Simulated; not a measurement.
# Ti2AlC (P6_3/mmc), clamped-ion strain scan

The calculation used DFT PBEsol, scalar-relativistic, plane waves, PAW. Settings: plane waves to 420 eV, k-mesh 18×18×4 (Γ-centred), Gaussian smearing 0.15 eV. No spin polarisation. Energies are free energies at this smearing, counted from the undisturbed cell; pressure is positive in compression.

Zero of the scan (relaxed at this level; it needn't be the usual structure):

```xyz
8
Lattice="3.0379 0.0000 0.0000 -1.5190 2.6309 0.0000 0.0000 0.0000 13.6365" Properties=species:S:1:pos:R:3 pbc="T T T"
Ti    0.0000    1.7539    1.1356
Ti    1.5190    0.8770    7.9539
Ti    1.5190    0.8770   12.5009
Ti    0.0000    1.7539    5.6826
Al    0.0000    1.7539   10.2274
Al    1.5190    0.8770    3.4091
C     0.0000    0.0000    0.0000
C     0.0000    0.0000    6.8183
```

The cell is strained by ε times the Voigt pattern (0, 0, 0, 1, 0, 0) (xx, yy, zz, yz, xz, xy; engineering shear) with fractional coordinates fixed. The cell is metallic on the mesh throughout.

```
      ε  ΔE (meV/atom) stress summed along the pattern (GPa, tension positive) pressure (GPa)
-0.0600           23.9                                                    -9.37             0.7
-0.0300            6.0                                                    -4.68             0.2
 0.0000            0.0                                                     0.00             0.0
 0.0075            0.4                                                     1.17             0.0
 0.0150            1.5                                                     2.34             0.0
 0.0225            3.4                                                     3.51             0.1
 0.0375            9.3                                                     5.85             0.3
 0.0450           13.5                                                     7.03             0.4
 0.0525           18.3                                                     8.20             0.5
```

By symmetry 0.0600 repeats -0.0600, -0.0450 repeats 0.0450, 0.0300 repeats -0.0300, -0.0150 repeats 0.0150 in energy, with the opposite slope along the path.

Cost: 9 of the runs behind this (PBEsol single point; inputs of 8 atoms) took 6.2 to 19 s of wall time each (median 15 s), on 2 threads of AMD EPYC 9R45 (Zen 5). Launch command: `dft run input.yaml --threads 2 --pin off --max-ram 5120MiB --backend cpu --events-out ev --progress --plain --runs-dir out`. The hosts were shared with other jobs. The program was a development build.
